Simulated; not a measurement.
TaAg7S6, one structure, two calculations

Cell: a COD entry (perhaps calculated rather than measured) whose atoms were relaxed with PBE, the cell held.

```cif
data_TaAg7S6
_symmetry_space_group_name_H-M 'Pc'
_symmetry_Int_Tables_number 7
_cell_length_a 7.4530
_cell_length_b 7.4026
_cell_length_c 12.9016
_cell_angle_alpha 90.000
_cell_angle_beta 125.218
_cell_angle_gamma 90.000
loop_
_atom_site_label
_atom_site_type_symbol
_atom_site_symmetry_multiplicity
_atom_site_Wyckoff_symbol
_atom_site_fract_x
_atom_site_fract_y
_atom_site_fract_z
Ta Ta 2 a 0.0039 0.7470 0.4985
Ag3 Ag 2 a 0.4797 0.9194 0.2124
Ag5 Ag 2 a 0.8452 0.6126 0.1488
Ag7 Ag 2 a 0.0568 0.7138 0.0271
Ag9 Ag 2 a 0.4241 0.5122 0.2392
Ag11 Ag 2 a 0.7070 0.9654 0.9887
Ag13 Ag 2 a 0.3650 0.5365 0.4385
Ag15 Ag 2 a 0.2545 0.8315 0.7920
S17 S 2 a 0.3837 0.7553 0.6122
S19 S 2 a 0.8938 0.0031 0.3742
S21 S 2 a 0.2308 0.7672 0.2649
S23 S 2 a 0.8540 0.5138 0.3539
S25 S 2 a 0.4790 0.7728 0.0255
S27 S 2 a 0.8686 0.7442 0.6212
```

One atom of each set is listed.

First run. Method: Kohn–Sham DFT, PBE, plane waves and PAW, scalar-relativistic, 420 eV cutoff, Γ-centred 5×4×3 k-points, Fermi–Dirac smearing 0.02 eV.

```csv
site,V_zz (10²¹ V/m²),η
Ta,10.54,0.73
Ag3,3.50,0.79
Ag5,5.78,0.96
Ag7,6.77,1.00
Ag9,8.64,0.97
Ag11,-7.93,1.00
Ag13,-9.71,0.89
Ag15,-8.82,0.49
S17,-5.81,0.31
S19,-4.97,0.42
S21,-2.42,0.94
S23,-4.72,0.98
S25,2.90,0.47
S27,-5.60,0.14
```

Second run. The same atoms and settings, except that the functional is r2SCAN and the cutoff is 500 eV.

(1) Given the first result, estimate the second.

## Answers

(1) 

```csv
site,V_zz,η,change of V_zz
Ta,10.80,0.73,+0.26
Ag3,4.21,0.96,+0.71
Ag5,-6.81,1.00,–
Ag7,-8.36,0.97,–
Ag9,-10.56,0.98,–
Ag11,-9.94,0.97,-2.01
Ag13,-11.98,0.82,-2.27
Ag15,-10.60,0.44,-1.78
S17,-4.85,0.28,+0.96
S19,-4.01,0.56,+0.96
S21,-2.15,0.89,+0.27
S23,4.11,0.87,–
S25,2.72,0.52,-0.18
S27,-4.76,0.13,+0.84
```

The largest change of V_zz along a kept axis is on Ag13, from -9.71 to -11.98. In per cent, |V_zz| changes by +2 on Ta, +20 to +25 on Ag, -19 to -6 on S (all sites that start above 0.5, bar those whose gradient vanishes or changes sign or whose main axis turns by over 40°). Where |V_zz| stays above 0.1 and the axes keep their order, η moves most on Ag3, from 0.79 to 0.96. On Ag9, Ag7, Ag5, S23 the largest principal value lies along another axis in the second run, so the two V_zz can't be compared directly.

Without spin–orbit coupling the gradients at and beside Ta can be off by some per cent, at some sites by more. With these PAW files V_zz is typically within 2 to 3 % of all-electron values, but misses above 10 % occur on Ta.
For the second run: The largest force is 0.3 eV/Å, so the atoms aren't at the calculated equilibrium and relaxing them would move these values.

Run times: of two timed runs behind this (inputs of 28 atoms), the shorter needed 4.8 min of wall time and the longer 14 min, on 4 threads of Arm Neoverse V2. Launch command: `dft run input.yaml --threads 4 --pin off --max-ram 8192MiB --backend cpu --events-out ev --progress --plain --runs-dir out`. The hosts were shared, and the program was a development build.
